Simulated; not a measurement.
## I-127 nuclear quadrupole resonance in SnI4

Cell: an entry of the Crystallography Open Database (COD), atoms as given.

Space group Pa-3 (No. 205); a = 12.2600 Å.

| site | Wyckoff | site symmetry | x | y | z |
| --- | --- | --- | --- | --- | --- |
| Sn | 8c | .3. | 0.1250 | 0.1250 | 0.1250 |
| I9 | 8c | .3. | 0.2520 | 0.2520 | 0.2520 |
| I17 | 24d | 1 | 0.9980 | 0.9980 | 0.2520 |

One atom of each set is listed.

All values are calculated (DFT, PBE, plane waves and PAW, scalar-relativistic, 420 eV cutoff, Γ-centred 3×3×3 k-points, Fermi–Dirac smearing 0.02 eV), not measured.

I-127: I = 5/2, Q = -688.2 mb (year-2017 value). Static lattice, zero field.

Problem. At which frequencies do the I-127 NQR lines lie?

Solution. For I = 5/2 and η = 0 the lines are 3|C_Q|/20 and twice that; η pulls their ratio below 2.

| site | atoms | V_zz (10²¹ V/m²) | C_Q (MHz) | η | line frequencies (MHz) |
| --- | --- | --- | --- | --- | --- |
| I9 | 8 | 85.3 | -1420 | 0.00 | 213.0, 426.0 |
| I17 | 24 | 85.2 | -1417 | 0.00 | 212.6, 425.2 |

An axis of threefold or higher order runs through I9, so V_zz lies along it and η is zero. At I17 V_zz points along its bond to Sn (within 1°).

Without spin–orbit coupling the gradients at and beside I can be off by some per cent, at some sites by more.

A run of the calculation behind this (40 atoms in its input) took 91 s of wall time on 4 threads of Intel Xeon Platinum 8259CL (Skylake/Cascade Lake), with a peak memory of 7.3 GiB. Launch command: `dft run input.yaml --threads 4 --pin off --max-ram 10240MiB --backend cpu --events-out ev --progress --plain --runs-dir out`. The host was shared with other jobs. The program was a development build.
